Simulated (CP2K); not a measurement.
## SrNbO3 under changes of volume

One of the cells (13.481 Å³/atom); the others are scaled copies at fixed shape and fractional positions:

```
Nb Sr O
1.0
     4.06969    0.00000    0.00000
     0.00000    4.06969    0.00000
     0.00000    0.00000    4.06969
Nb Sr O
1 1 3
Cartesian
  0.0000 0.0000 0.0000
  2.0348 2.0348 2.0348
  2.0348 0.0000 0.0000
  0.0000 0.0000 2.0348
  0.0000 2.0348 0.0000
```

The cell comes from a database or a generator and needn't be the stable form of this composition.

```yaml
Program: CP2K 2026.2
Functional: PBEsol
Potentials_or_basis: POTENTIAL_UZH Nb GTH-PBE-q13, Sr GTH-PBE-q10, O GTH-PBE-q6; TZVP-MOLOPT-PBE-GTH basis
Density_cutoff: 8163 eV
k_mesh: 7 × 7 × 7
Occupations: fermi-dirac, width 0.1 eV
Spin: no spin polarisation
```

```tsv
volume (Å³/atom)	energy over the lowest point (meV/atom)	pressure (GPa)
12.672	10.97	7.6
12.942	?	?
13.211	0.00	-0.7
13.481	4.31	-4.2
13.750	14.58	-7.4
14.020	29.54	-10.2
14.290	48.99	-12.7
```

Q: What does the run at 12.942 Å³/atom give?

A: Energy over the lowest point 1.97 meV/atom; pressure 3.2 GPa.

Worked out: A Birch-Murnaghan fit of order 3 (a polynomial in V^(-2/3)) to the other rows has its minimum at 13.15 Å³/atom with B0 = V·E''(V) = 190 GPa and B' = 5.2. It gives 1.84 meV/atom at 12.942 Å³/atom, against the run's 1.97, and -dE/dV = 3.2 GPa, against 3.2.

Energies are extrapolated to zero smearing.

Caveats: the potentials were made for another functional, which shifts forces and pressure; the basis of atomic orbitals isn't converged, which shifts pressures, moduli and gaps; an odd number of electrons without spin polarisation forces a metal; a magnetic or distorted state may lie lower.

Timing: 7 timed runs behind this (PBEsol single point; inputs of 5 atoms) needed 54 to 92 s of wall time each (median 67 s), on 2 MPI ranks of Intel Xeon Platinum 8259CL (Skylake/Cascade Lake). Launch command: `OMP_NUM_THREADS=1 mpirun -n 2 cp2k.psmp -i srnbo3_eos.inp -o srnbo3_eos.out`. The hosts were shared, so the times are rough.
